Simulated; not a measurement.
Method: DFT PBE, scalar-relativistic, plane waves, PAW. Settings: cutoff 420 eV, Γ-centred meshes spaced at most about 0.3 Å⁻¹, and about 0.25 Å⁻¹ or finer for metals (2π included), Gaussian smearing. No spin polarisation in the final relaxations.

Temperature and zero-point effects are left out.

Compare these two cells of InGaAs2, each relaxed at this level.

A.

```
CELL_PARAMETERS angstrom
4.71479 0.00000 0.00000
-2.35739 4.08312 0.00000
0.00000 0.00000 5.79379
ATOMIC_POSITIONS crystal
In 0.00000 0.00000 0.58556
Ga 0.00000 0.00000 0.07336
As 0.33333 0.66667 0.28679
As 0.66667 0.33333 0.28679
```

B.

```
CELL_PARAMETERS angstrom
5.38196 0.00000 0.00000
0.00000 5.38196 0.00000
0.00000 0.00000 2.99003
ATOMIC_POSITIONS crystal
In 0.50000 0.50000 0.50000
Ga 0.00000 0.00000 0.00000
As 0.00000 0.50000 0.00000
As 0.50000 0.00000 0.00000
```

Question: Which would you expect to be lower, and how large is the difference?

Answer: B is lower, by 152 meV/atom. A has space group P6mm (No. 183), 27.9 Å³/atom and no gap on its mesh; B has space group P4/mmm (No. 123), 21.7 Å³/atom and no gap. Counting As atoms around Ga and In (those within 1.25 times the shortest such distance or 1.15 times the sum of covalent radii, 1.27 where that leaves under three; the shortest distance is added where it exceeds 1.18 times the sum of covalent radii), A has In 6 from 3.2 Å, Ga 6 from 3.0 Å and B has In 8, Ga 4. The denser one is the lower, and pressure would at first widen the difference. Even the lower one lies +0.13 eV/atom against the reference forms of the elements (uncorrected), so neither is stable at this level. In A, around In lie 2 Ga at 2.83–2.97 Å and 6 As at 3.23 Å; around Ga lie 2 In at 2.83–2.97 Å and 6 As at 2.99 Å; As has 3 As at 2.72 Å, 3 Ga at 2.99 Å and 3 In at 3.23 Å. In B, around In lie 2 In at 2.99 Å and 8 As at 3.08 Å; around Ga lie 4 As at 2.69 Å and 2 Ga at 2.99 Å; around As lie 2 Ga at 2.69 Å, 2 As at 2.99 Å and 4 In at 3.08 Å. Both come from invented guesses. A third cell relaxed alike, in P-4m2 (a Materials Project cell), lies 0.41 eV/atom below the lower of the two.

Cells relaxed within their symmetry can be saddle points.

B's advantage is a ranking between two poor bonding arrangements. III-V arsenides favour tetrahedral sp3 networks in which every bond joins a cation to an anion and the octet fills the bonding states. Neither cell allows this. A places As in flat honeycomb sheets with stretched As–As contacts of 2.72 Å, and sets In against Ga, while its Ga–As distances reach 2.99 Å. B shortens Ga–As to 2.69 Å, still long for a normal bond, and surrounds In with more As. Its lower energy therefore probably comes from recovering some heteropolar attraction, together with denser packing that suits delocalised, metallic bonding.

The P-4m2 cell, 0.41 eV/atom below B, fits this picture if it is the ordered zincblende-type arrangement, as its symmetry suggests. It also falls below the elemental references, so B's positive formation energy reflects its structure and not an inability of the elements to form a compound. Whether the ordered compound would resist separation into InAs and GaAs is a different question, which these energies do not settle.

Cost: 3 of the runs behind this (PBE cell relaxation; inputs of 4 atoms) took 4.1 to 5 min of wall time each, on one thread of Intel Xeon Platinum 8259CL (Skylake/Cascade Lake). Launch command: `dft run input.yaml --threads 1 --pin off --max-ram 2560MiB --backend cpu --events-out ev --progress --plain --runs-dir out`. The hosts were shared with other jobs. The program was a development build.
